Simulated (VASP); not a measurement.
Wanted: the native input for a VASP 6.6.1 run.

```
Task                   : single point
Functional             : PBE
Potentials or basis    : VASP PAW PBE potentials, release 64 (Co, O)
Cutoff                 : 520 eV
k mesh                 : 11 × 11 × 6
Occupations            : fermi-dirac, width 0.05 eV
Spin                   : collinear spin, ferromagnetic start
Starting moments       : [2.0, 0.0, 0.0] μB
Further INCAR settings : ALGO = Normal; EDIFF = 1e-07; NBANDS = 22
```

The structure of CoO2 lies in POSCAR:

```
CoO2
1.0
    2.7371523985      0.0000000000      0.0000000000
    1.3684462690      2.4662851931      0.0000000000
    1.3260985448      0.7613885572      4.9214521629
Co O
1 2
Direct
    0.0000000000      0.0000000000      0.0000000000
    0.6055147000      0.6042849800      0.1905833600
    0.3944853000      0.3957150200      0.8094166400
```

The cell comes from a database or a generator and needn't be the stable form of this composition.

These files were run (other wordings do the same):

INCAR

```
SYSTEM = CoO2
PREC = Accurate ; ENCUT = 520
EDIFF = 1E-7 ; ISMEAR = -1
SIGMA = 0.05 ; LREAL = .False.
LASPH = .True. ; NELM = 120
ALGO = Normal ; ISIF = 2
LWAVE = .False. ; LCHARG = .False.
ISPIN = 2 ; MAGMOM = 2 0 0
LORBIT = 11 ; LMAXMIX = 4
GGA = PE ; NBANDS = 22
```

KPOINTS

```
regular mesh
0
Gamma
  11 11 6
  0 0 0
```

Potentials or basis: VASP PAW PBE potentials, release 64 (Co, O).

Command:

```bash
$ cat potpaw_PBE.64/Co/POTCAR potpaw_PBE.64/O/POTCAR > POTCAR
$ mpirun -np 1 vasp_std > vasp.out
```

It gave:

```
Pressure                                              : 3.6 GPa
Largest force                                         : 0.160 eV/Å
Band gap on the k mesh                                : none (metal or under the smearing width)
Net moment                                            : 0.97 μB per cell
Site moments                                          : Co +0.74; O +0.10 μB
Valence electrons inside the program's atomic spheres : Co 8.48; O 4.95
```

Caveat: a cell with one magnetic atom can't hold antiferromagnetic order, which such compounds often take; semilocal functionals often make such compounds metallic where correlation or magnetic order opens a gap, which also shifts bond lengths.

Run time: 6.4 min on 1 thread of Intel(R) Xeon(R) Platinum 8559C (Emerald Rapids), on a shared host, peak memory 0.46 GiB.
